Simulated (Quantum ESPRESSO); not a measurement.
**PrIn under changes of volume**

One of the cells (29.631 Å³/atom); the others are scaled copies at fixed shape and fractional positions:

```
Pr In
1.0
     3.89873    0.00000    0.00000
     0.00000    3.89873    0.00000
     0.00000    0.00000    3.89873
Pr In
1 1
Direct
  0.50000 0.50000 0.50000
  0.00000 0.00000 0.00000
```

The cell comes from a database or a generator and needn't be the stable form of this composition.

* Program: Quantum ESPRESSO 7.5
* Functional: PBE
* Potentials or basis: SSSP 1.3 efficiency PBE
* Cutoff: 748 eV
* Density cutoff: 5987 eV
* k mesh: 7 × 7 × 7
* Occupations: fermi-dirac, width 0.05 eV
* Spin: collinear spin, ferromagnetic start
* Starting moments: [2.0, 0.0] μB

```tsv
volume (Å³/atom)	energy over the lowest point (meV/atom)	pressure (GPa)	moment (μB per cell)
27.853	15.07	3.0	2.61
28.445	?	?	?
29.038	1.37	0.8	2.67
29.631	0.00	-0.1	2.69
30.223	1.80	-0.9	2.71
30.816	6.44	-1.6	2.74
```

Task: What does the run at 28.445 Å³/atom give?

Result: Energy over the lowest point 6.26 meV/atom; pressure 1.8 GPa; moment 2.64 μB per cell.

Worked out: A Birch-Murnaghan fit of order 3 (a polynomial in V^(-2/3)) to the other rows has its minimum at 29.58 Å³/atom with B0 = V·E''(V) = 43 GPa and B' = 4.4. It gives 6.26 meV/atom at 28.445 Å³/atom, against the run's 6.26, and -dE/dV = 1.8 GPa, against 1.8. A straight line through the other rows of the moment, of slope 0.0426 μB per Å³/atom, gives 2.64 μB, against the run's 2.64.

Energies are extrapolated to zero smearing.

Caveats: the magnetic or orbital state may not be the lowest; without U or exact exchange the f levels are misplaced, which can close gaps and shift moments and volumes.

Timing: 6 timed runs behind this (PBE single point; inputs of 2 atoms) took 2.5 to 3.6 min of wall time each (median 2.8 min), on one thread of Arm Neoverse V1. Launch command: `OMP_NUM_THREADS=1 pw.x -in pw.in > pw.out`. The hosts were shared, so the times are rough.
